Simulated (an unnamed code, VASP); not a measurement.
# One calculation of NiH, two programs

```
CELL_PARAMETERS angstrom
0.00000 1.86099 1.86099
1.86099 0.00000 1.86099
1.86099 1.86099 0.00000
ATOMIC_POSITIONS crystal
Ni 0.00000 0.00000 0.00000
H 0.50000 0.50000 0.50000
```

The cell comes from a database or a generator and needn't be the stable form of this composition.

Alike in both runs: task single point; functional PBE; k mesh 20 × 20 × 20; occupations gaussian, width 0.1 eV; no spin polarisation.

|  | VASP | unnamed code |
| --- | --- | --- |
| version | VASP 6.6.1 | unnamed code |
| potentials or method | VASP PAW PBE potentials, release 64 (Ni, H) | scalar-relativistic, plane waves, PAW |
| plane-wave cutoff (eV) | 520 | 420 |
| valence electrons in the cell | 11 | 19 |

```csv
,VASP,unnamed code,unnamed code less VASP
gap on the k mesh at the Fermi level (eV),none,none,-
pressure (GPa),0.0,0.0,+0.04
```

A gap of «none» marks a metal or a gap that the smearing closes. With one functional, cell and mesh, what is left measures potentials, basis and numerics. The two sets of potentials don't hold the same shells in valence.

Spin polarisation is off, so any magnetic state and its effect on volume and gap are missing.

Cost of the runs:

- unnamed code: 22 s of wall time on 1 thread of an Arm Neoverse V1, started by `dft run input.yaml --threads 1 --pin off --max-ram 2560MiB --backend cpu --events-out ev --progress --plain --runs-dir out`.

Each time is that of a single run on a shared host, so it is rough. A time includes anything else that the run computed. The unnamed code was a development build.
